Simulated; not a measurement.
rocksalt-structured LaBi

**What was measured.** “Asymmetric mass acquisition in LaBi - a new topological semimetal candidate”, 2016, arxiv:1604.08945 quotes, for a bulk crystal of LaBi: lattice constant a 6.5799 Å.

“Tuning the electronic and the crystalline structure of LaBi by pressure”, 2016, arxiv:1607.03560 reports, for a powder of LaBi: bulk modulus 52 ± 1 GPa.

Computed with an electronic-structure code (plane waves, PAW, 500 eV cutoff): r²SCAN, scalar-relativistic, no spin polarisation, 10×10×10 k-mesh, Gaussian smearing of 0.05 eV. The datasets are the program's generated set soft_2.

```
La Bi
1.0
     0.00000    3.33113    3.33113
     3.33113    0.00000    3.33113
     3.33113    3.33113    0.00000
La Bi
1 1
Direct
  0.50000 0.50000 0.50000
  0.00000 0.00000 0.00000
```

The compound is reported in the structure type of the start.

The cell above was scaled in volume, its shape and atoms being fixed by the lattice's symmetry. Energies are counted from the cell above.

The cell is relaxed to zero pressure at this level.

| V (Å³/atom) | ΔE (meV/atom) | P (GPa) |
| --- | --- | --- |
| 35.49 | 10.1 | 2.3 |
| 36.22 | 2.4 | 1.1 |
| 36.96 | 0.0 | 0.0 |
| 37.70 | 2.3 | -1.0 |
| 38.44 | 8.8 | -1.8 |
| 39.55 | 25.6 | -3.0 |

Problem. What do the points give for the equilibrium volume, the bulk modulus and its pressure derivative (third-order Birch–Murnaghan)?

Solution. V0 = 36.96 Å³/atom, B0 = 51 GPa, B0′ = 4.2.

B0·V0 = 50.9 GPa × 36.96 Å³ = 11.75 eV/atom sets the scale: near the minimum ΔE ≈ ½ B0 V0 x², with x = V/V0 − 1, and a pressure of 0.5 GPa squeezes the volume by about 1 %. At the ends of the curve: x = −4.0 % predicts 9.4 meV/atom and the run gives 10.1; x = +7.0 % predicts 28.8 meV/atom and the run gives 25.6. Compression costs more and expansion less than the parabola says, since the crystal stiffens as it shrinks; B0′ measures that.

**Against experiment.** Measured lattice constant a of LaBi: 6.5799 Å (quoted in “Asymmetric mass acquisition in LaBi - a new topological semimetal candidate”, 2016, arxiv:1604.08945). This calculation gives 6.662 Å (+1.3 %). The calculation is for a static lattice, without zero-point motion or thermal expansion. Against the measured bulk modulus of LaBi, 52 GPa (powder; “Tuning the electronic and the crystalline structure of LaBi by pressure”, 2016, arxiv:1607.03560), the calculated 51 GPa is off by -2.1 %.

Scalar-relativistic only: spin–orbit splittings of the heavy atoms' levels are missing.

Timing: 6 of the runs behind this (r2SCAN single point; inputs of 2 atoms) took 5.2 to 22 s of wall time each (median 5.4 s), on 2 threads of Arm Neoverse V1. Launch command: `dft run input.yaml --threads 2 --pin off --max-ram 2662MiB --backend cpu --events-out ev --progress --plain --runs-dir out`. The hosts were shared, so the times are rough. The program was a development build.
